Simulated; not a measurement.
Write the native input for the program that does the following.

```yaml
Task: density of states
Functional: PBEsol
Potentials_or_basis: all-electron LAPW, scalar-relativistic
Cutoff: 330 eV (chosen from the basis error)
Basis_error_allowed: 0.001 eV/atom
k_mesh: 10 × 10 × 10
Occupations: fermi-dirac, width 0.05 eV
Spin: no spin polarisation
Hubbard_terms: Ta d U = 4 eV
```

Crystal: TaC.

```
CELL_PARAMETERS angstrom
0.00000 2.22300 2.22300
2.22300 0.00000 2.22300
2.22300 2.22300 0.00000
ATOMIC_POSITIONS crystal
Ta 0.00000 0.00000 0.00000
C 0.50000 0.50000 0.50000
```

The input as run:

input.yaml

```yaml
crystal:
  lattice:
    - [0.0, 2.223, 2.223]
    - [2.223, 0.0, 2.223]
    - [2.223, 2.223, 0.0]
  atoms:
    - { symbol: Ta, position: [0.0, 0.0, 0.0] }
    - { symbol: C, position: [0.5, 0.5, 0.5] }
kpoints:
  mp_grid: { grid: [10, 10, 10] }
scf:
  occupations: { method: fermi_dirac, width: 0.05 }
hamiltonian:
  xc: pbesol
  pseudopotentials: { kind: all_electron, lapw: { basis_error: 0.001 } }
  hubbard:
    sites: [{ species: Ta, l: d, u_eff: 4 }]
    double_counting: fll
    projectors: ortho-atomic
output:
  forces: true
  stress: true
  eigenvalues: true
  dos: { projected: false, de: 0.1, e_range: [-10, 10] }
```

Potentials or basis: all-electron LAPW, scalar-relativistic.

Run with:

```sh
$ dft run input.yaml --threads 1 --pin off --max-ram 3072MiB --backend cpu --events-out ev --progress --plain --runs-dir out
```

Results of the run:

The pressure is 1.5 GPa. The band gap on the k mesh is none (metal or under the smearing width).

Caveat: U is the effective U less J, on atomic orbitals that reach past the spheres; U without spin polarisation on a metal has little footing; the U is typed as a test and isn't derived for this compound.

It took 12 s on 1 thread of Intel(R) Xeon(R) Platinum 8488C (Sapphire Rapids), with other jobs on the host, peak memory 0.39 GiB.
